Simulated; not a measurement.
FePbO3:

```
Pb Fe O
1.0
     3.94754    0.00000    0.00000
     0.00000    3.94754    0.00000
     0.00000    0.00000    3.94754
Pb Fe O
1 1 3
Direct
  0.00000 0.00000 0.00000
  0.50000 0.50000 0.50000
  0.00000 0.50000 0.50000
  0.50000 0.00000 0.50000
  0.50000 0.50000 0.00000
```

Measurements of this composition are mostly on another form, of space group No. 63.

A run of the program on this cell left the log below. Logs are shortened: lines on timing, memory, paths and dates and some standing lists are left out, and cuts for length are marked.

```text
Warning: RAYON_NUM_THREADS=2 ignored (pool sized by the plan → 2); use --threads N
Engine: dft, x86_64-unknown-linux-gnu
Pseudopotentials: kind: paw
Pseudopotential: Pb, paw, valence charge 14, recommended cutoff 420 eV (normal), Pb.paw
Pseudopotential: Fe, paw, valence charge 16, recommended cutoff 420 eV (normal), Fe.paw
Pseudopotential: O, paw, valence charge 6, recommended cutoff 420 eV (normal), O.paw
Functional definition: PBEsol
  exchange = pbesol_x
  correlation = pbesol_c
Crystal: 5 atoms, lattice volume = 61.515 Å³
Basis set: ecut = 420 eV, 1213 PW (Γ), exchange–correlation on 54×54×54 points (8 copies of the dense FFT grid, shifted against one another)
Bands: 31, of which v1, the nominal top of the filled ones, is band 24 counted from 1 (23 counted from 0)
Symmetry: 48 space group operations
Space group: Pm-3m (ITA 221), of the structure as read, at distance tolerance 3.9e-5 Å
Magnetic group: BNS 221.92 (UNI 1594), of the structure as read, at distance tolerance 3.9e-5 Å
k-points: 20 of 343
Non-local potential: Pb, projectors of the file, l = 0: 2, l = 1: 2, l = 2: 2, l = 3: 2
Non-local potential: Fe, projectors of the file, l = 0: 3, l = 1: 2, l = 2: 3, l = 3: 1
Non-local potential: O, projectors of the file, l = 0: 2, l = 1: 2, l = 2: 1
PAW form: soft (Blöchl's): semilocal exchange-correlation on the pseudo side does not see the compensation charge
PAW frozen core: Pb, regenerated for the run's functional, and the local potential with it (the file was generated under x = pbe(κ = 0.804, μ = 0.2195149727645171), c = pbe(β = 0.06672455060314922))
PAW frozen core: Fe, regenerated for the run's functional, and the local potential with it (the file was generated under x = pbe(κ = 0.804, μ = 0.2195149727645171), c = pbe(β = 0.06672455060314922))
PAW frozen core: O, regenerated for the run's functional, and the local potential with it (the file was generated under x = pbe(κ = 0.804, μ = 0.2195149727645171), c = pbe(β = 0.06672455060314922))
PAW one-centre angular grid: Pb, 590 points (default); XC on 64 Gauss nodes
PAW one-centre angular grid: Fe, 590 points (default); XC on 64 Gauss nodes
PAW one-centre angular grid: O, 110 points (default); XC on 64 Gauss nodes
Initial density: superposition of atomic densities (chi_scale 0.1, normalization cell, long waves kept (reshape's long-wave potential 0.00 eV rms))
Starting moments: Σ|m| = 3 μB on 1 of 5 sites
[... 28 lines left out ...]
Internal energy: -17884.337694 eV  (E = F + TS)
E sigma→0 (E₀):  -17884.340857 eV
Entropy (-TS):   -0.006326 eV (-1.265 meV/atom)
Fermi energy:    10.324298 eV
--- Per-component energies (eV) ---
  E_band       = -343.516374
  E_kinetic    = 1142.149056
  E_local      = -4551.191709  (includes V_loc(G=0)·N_el)
  E_nonlocal   = 716.912060
  E_hartree    = 1816.267245
  E_xc         = -551.306339
  E_vxc        = -559.879287  (∫ρ·V_xc dr)
  E_paw        = -12038.593027  (= ΣΔE_a)
  E_vpaw       = -724.042010  (= ΣTr[D̂ρ^β])
  E_aug_tail   = 0.007862  (compensation charges beyond the density's cutoff)
  E_ewald      = -4418.930025
  E_core_change = 0.347182  (= ΣΔE_core)
  E_smearing   = -0.006326  (= −TS)
  E_closure    = -0.000000  (closes the sum)
  Σ components = -17884.344020   (vs F -17884.344020, Δ=0.00e0)
--- Forces (eV/Å), atoms counted from 1 ---
  atom   1  Pb    -0.00000000     0.00000000     0.00000000
  atom   2  Fe     0.00000000    -0.00000000     0.00000000
  atom   3  O      0.00000000    -0.00000000    -0.00000000
  atom   4  O      0.00000000    -0.00000000    -0.00000000
  atom   5  O      0.00000000     0.00000000     0.00000000
  max |Σ_I F_I| component: 2.02e-28 eV/Å
--- Stress (GPa, compression-positive) ---
      -12.878651       0.000000       0.000000
       -0.000000     -12.878651       0.000000
        0.000000       0.000000     -12.878651
  P = ⅓ Tr σ = -12.8787 GPa (-128.787 kbar)
--- Band table (eV; the first three rows and the last of 40) ---
  k-point 0 ↑: bands = ["-79.6030", "-45.7065", "-45.7065", "-45.7065", "-8.2077", "-6.7207", "-6.7207", "-5.1932", "-5.1932", "-5.1932", "-5.0913", "-5.0913", "4.3379", "5.4531", "5.4531", "5.4531", "6.7512", "6.7512", "6.7512", "7.9154", "7.9154", "8.5157", "8.5157", "8.5157", "8.7685", "8.7685", "8.7685", "17.6731", "17.6731", "17.6731", "18.5308"]
  k-point 1 ↑: bands = ["-79.6030", "-45.7067", "-45.7065", "-45.7065", "-8.1212", "-6.7420", "-6.6911", "-5.2022", "-5.2022", "-5.1925", "-5.1263", "-5.0908", "3.8640", "5.4822", "5.5008", "5.5008", "6.6531", "6.6531", "6.7509", "7.7882", "7.9153", "8.4734", "8.6237", "8.6237", "8.8024", "8.8024", "9.4387", "16.4211", "17.4311", "17.4311", "19.0025"]
  k-point 2 ↑: bands = ["-79.6030", "-45.7072", "-45.7064", "-45.7064", "-7.8939", "-6.8228", "-6.6192", "-5.2224", "-5.2224", "-5.2101", "-5.1910", "-5.0900", "3.2952", "4.8249", "5.6039", "5.6039", "6.4754", "6.4754", "6.7503", "7.9151", "8.3827", "8.5951", "8.7962", "8.7962", "8.9131", "8.9131", "10.1708", "14.6506", "16.9295", "16.9295", "19.9754"]
  k-point 19 ↓: bands = ["-75.9313", "-42.1254", "-42.1254", "-42.1254", "-6.7279", "-6.6552", "-6.6552", "-5.1455", "-5.1455", "-4.9027", "-4.8830", "-4.8830", "3.9077", "4.1229", "5.1334", "5.1334", "5.6825", "5.6825", "6.0421", "9.9257", "9.9257", "9.9605", "11.3003", "11.3194", "11.3194", "14.2348", "14.2348", "16.4892", "16.8655", "16.8655", "21.1388"]
```

**Question.** Write the input and the command behind it.

**Answer.** Single point with PBEsol, collinear spin, ferromagnetic start. The files as run (others can give the same):

input.yaml
```yaml
crystal:
  lattice:
    - [3.947544, 0.0, 0.0]
    - [0.0, 3.947544, 0.0]
    - [0.0, 0.0, 3.947544]
  atoms:
    - { symbol: Pb, position: [0.0, 0.0, 0.0] }
    - { symbol: Fe, position: [0.5, 0.5, 0.5], spin: 3.0 }
    - { symbol: O, position: [0.0, 0.5, 0.5] }
    - { symbol: O, position: [0.5, 0.0, 0.5] }
    - { symbol: O, position: [0.5, 0.5, 0.0] }
hamiltonian:
  xc: pbesol
  pseudopotentials: { kind: paw }
magnetization:
  spin_polarized: true
kpoints:
  mp_grid: { grid: [7, 7, 7] }
scf:
  occupations: { method: fermi_dirac, width: 0.05 }
output:
  forces: true
  stress: true
  eigenvalues: true
  write_density: true
  write_potential: true
  elf: true
  volumetric_format: npy
```

Potentials or basis: built-in PAW.
Launch:
```bash
$ dft run input.yaml --threads 2 --pin off --max-ram 5632MiB --backend cpu --events-out ev --progress --plain --runs-dir out
```

Caveat: the pressure holds a Pulay correction of +0.7 GPa for the finite cutoff; a cell with one magnetic atom can't hold antiferromagnetic order, which such compounds often take; semilocal functionals often make such compounds metallic where correlation or magnetic order opens a gap, which also shifts bond lengths; the PAW data sets come from PBE, with cores solved anew for the run's functional, which leaves a small shift of forces and pressure.

Run time: the PBEsol single point behind this (5 atoms in its input) took 3.2 s of wall time on 2 threads of AMD EPYC 7R13 (Zen 3), with a peak memory of 0.45 GiB. The host was shared, and the program was a development build.
